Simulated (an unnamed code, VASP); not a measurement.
TiB in VASP and in the unnamed code

```
Ti B
1.0
     0.00000    2.06948    2.03797
     2.06948    0.00000    2.03797
     2.06948    2.06948    0.00000
Ti B
1 1
Cartesian
  3.1042 3.1042 3.0570
  0.0000 0.0000 0.0000
```

Change from the starting cell: strain -0.015 along x and y, -0.030 along z, atoms carried along.

Alike in both runs: task single point; functional PBE; k mesh 20 × 20 × 20; occupations gaussian, width 0.15 eV; no spin polarisation.

|  | VASP | unnamed code |
| --- | --- | --- |
| version | VASP 6.6.1 | unnamed code |
| potentials or method | VASP PAW PBE potentials, release 64 (Ti_sv, B) | scalar-relativistic, plane waves, PAW |
| plane-wave cutoff (eV) | 520 | 420 |
| valence electrons in the cell | 15 | 15 |

|  | VASP | unnamed code | unnamed code less VASP |
| --- | --- | --- | --- |
| gap on the k mesh at the Fermi level (eV) | none | none | - |
| pressure (GPa) | 148.0 | 148.6 | +0.67 |
| largest component of the traceless stress (GPa) | 2.82 | 2.85 | +0.034 |

A gap of «none» marks a metal or a gap that the smearing closes.

Caveats: the cell as given lies far from equilibrium; so large a pressure means that the cell lies far from this level's equilibrium, or that cutoff or potentials fall short (VASP).
